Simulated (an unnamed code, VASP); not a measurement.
Cr in VASP and in the unnamed code

```
Cr
1.0
    -1.40709    1.40709    1.40709
     1.40709   -1.40709    1.40709
     1.40709    1.40709   -1.40709
Cr
1
Direct
  0.00000 0.00000 0.00000
```

Alike in both runs: functional PBEsol; k mesh 20 × 20 × 20; occupations gaussian, width 0.1 eV; no spin polarisation.

The unnamed code relaxed the structure, and its values are those at the end. VASP's run is a single point on that final structure, the one shown.

|  | VASP | unnamed code |
| --- | --- | --- |
| version | VASP 6.6.1 | unnamed code |
| potentials or method | VASP PAW PBE potentials, release 64 (Cr_pv) | scalar-relativistic, plane waves, PAW |
| plane-wave cutoff (eV) | 520 | 420 |
| valence electrons in the cell | 12 | 14 |

```tsv
	VASP	unnamed code	unnamed code less VASP
gap on the k mesh at the Fermi level (eV)	none	none	-
pressure (GPa)	-0.6	0.0	+0.57
```

A gap of «none» marks a metal or a gap that the smearing closes. The functional is the same, so the differences come from potentials, cutoffs and numerics. The two sets of potentials don't hold the same shells in valence.

Caveats: the PAW data sets were made with another functional, which shifts forces and pressure a little (VASP); the run has no spin polarisation. Spin polarisation is off, so any magnetic state and its effect on volume and gap are missing.

Run times:

- unnamed code: 3.1 s of wall time on 2 threads of an Intel Xeon 6975P-C (Granite Rapids), started by `dft run input.yaml --threads 2 --pin off --max-ram 5120MiB --backend cpu --events-out ev --progress --plain --runs-dir out`.

Each time is that of a single run on a shared host, so it is rough. The unnamed code's time covers its whole relaxation, of 4 steps. The unnamed code was a development build.
